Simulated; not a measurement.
# ZrAu₂ as a strained film

Theory: DFT PBE, scalar-relativistic, plane waves, PAW. (420 eV cutoff, 10×10×4 k-mesh, Gaussian smearing of 0.10 eV, no spin polarisation)

Starting point, cell and atoms relaxed:

```yaml
crystal:
  lattice:
    - [3.59524, 0.00000, 0.00000]
    - [0.00000, 3.59524, 0.00000]
    - [0.00000, 0.00000, 8.85168]
  atoms:
    - { symbol: Zr, position: [0.00000, 0.00000, 0.00000] }
    - { symbol: Zr, position: [0.50000, 0.50000, 0.50000] }
    - { symbol: Au, position: [0.50000, 0.50000, 0.16798] }
    - { symbol: Au, position: [0.00000, 0.00000, 0.33202] }
    - { symbol: Au, position: [0.00000, 0.00000, 0.66798] }
    - { symbol: Au, position: [0.50000, 0.50000, 0.83202] }
```

The a-b plane is strained alike in both directions, as on a substrate, while c and the atoms relax within the symmetry that the strain leaves. Stress is positive in compression; energies are free energies at the smearing used, per atom. In a metal the modulus and the response of c depend on the k mesh and the smearing, and in simple metals such as Al they can be off by tens of per cent.

Spin–orbit coupling is left out, which can shift energies with elements as heavy as these.

```
strain (%) c (Å)  σ in plane (GPa)  ΔE (meV/atom)
      -6.0  9.7098              8.04          79.97
      -4.0  9.2876              7.75          39.99
      -2.0  9.0284              4.31          10.34
      +0.0  8.8517              0.02           0.00
      +2.0  8.7152             -4.04           9.67
      +4.0  8.6037             -7.58          37.67
      +6.0  8.5116            -10.59          81.71
```

Q: Get the biaxial modulus twice, from the stresses and from the energies of the innermost pair.

A: From stress: M = −Δσ/Δε = (4.31 − (-4.04)) / 0.040 = 209 GPa. Two in-plane directions each store σε/2, so the energy density is Mε²: M = (mean ΔE)/(V ε²) = 10.00 meV / (19.069 Å³ × 0.020²) × 0.16022 GPa Å³/meV = 210 GPa. The two agree.

Q: How well does Mε², with M from the stresses, predict the outermost points?

A: 89.4 meV predicted against 80.0 computed at -6.0 %; 89.4 meV predicted against 81.7 computed at +6.0 %. The departures hold terms beyond second order and the noise of the energies.

Q: How does c respond, and up to what thickness can a film with 1 % or 2 % misfit stay coherent on a thick substrate?

A: c answers with ε_c = −0.88 ε. In an isotropic solid that ratio is 2ν/(1 − ν), so ν = r/(2 + r) = 0.31. A film of thickness h stores Mε²h per area, 20.9 mJ/m² per nm at 1 %. The Matthews–Blakeslee balance for pure edge misfit dislocations, h = b/(8πf(1 + ν)) × (ln(h/b) + 1), with b taken as the in-plane vector a = 3.60 Å, solved by iteration, gives 3.6 nm at f = 1 % and 1.2 nm at 2 %. This is an isotropic estimate in which the moduli cancel; the real Burgers vector, glide system, anisotropy and slow kinetics can shift it by a factor of a few, mostly upward.

Wall-clock times with 6 atoms in the input, where recorded: PBE single point, 19 s; PBE cell relaxation (6 runs), 1.7 to 2.1 min each. They ran on one thread (processor not recorded). The times give a sense of scale, and aren't a controlled comparison. The program was a development build.
